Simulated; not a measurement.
TiS under changes of volume

One of the cells (14.870 Å³/atom); the others are scaled copies at fixed shape and fractional positions:

```
CELL_PARAMETERS angstrom
3.26717 0.00000 0.00000
-1.63359 2.82945 0.00000
0.00000 0.00000 3.21706
ATOMIC_POSITIONS crystal
Ti 0.66667 0.33333 0.00000
S 0.00000 0.00000 0.50000
```

The cell comes from a database or a generator and needn't be the stable form of this composition.

* Program: an electronic-structure code
* Functional: PBEsol
* Potentials or basis: built-in PAW
* Cutoff: 420 eV (not typed: the program's choice for these potentials)
* k mesh: 9 × 9 × 8
* Occupations: fermi-dirac, width 0.05 eV
* Spin: no spin polarisation

```csv
volume (Å³/atom),energy over the lowest point (meV/atom),pressure (GPa)
13.978,4.16,4.1
14.275,0.00,0.5
14.572,2.09,-2.7
14.870,9.76,-5.5
15.167,22.42,-8.1
15.465,?,?
15.762,60.65,-12.4
```

Task: What does the run at 15.465 Å³/atom give?

Result: Energy over the lowest point 39.54 meV/atom; pressure -10.3 GPa.

Worked out: A Birch-Murnaghan fit of order 3 (a polynomial in V^(-2/3)) to the other rows has its minimum at 14.32 Å³/atom with B0 = V·E''(V) = 159 GPa and B' = 4.4 at fixed shape and positions, which overstates the stiffness. It gives 39.57 meV/atom at 15.465 Å³/atom, against the run's 39.54, and -dE/dV = -10.3 GPa, against -10.3.

Energies are extrapolated to zero smearing.

Caveats: the PAW data sets come from PBE, with cores solved anew for the run's functional, which leaves a small shift of forces and pressure.

Run times: 7 timed runs behind this (PBEsol single point; inputs of 2 atoms) took 1.1 to 1.6 s of wall time each (median 1.5 s), on 2 threads of Arm Neoverse V2. Launch command: `dft run input.yaml --threads 2 --pin off --max-ram 5632MiB --backend cpu --events-out ev --progress --plain --runs-dir out`. The hosts were shared, and the program was a development build.
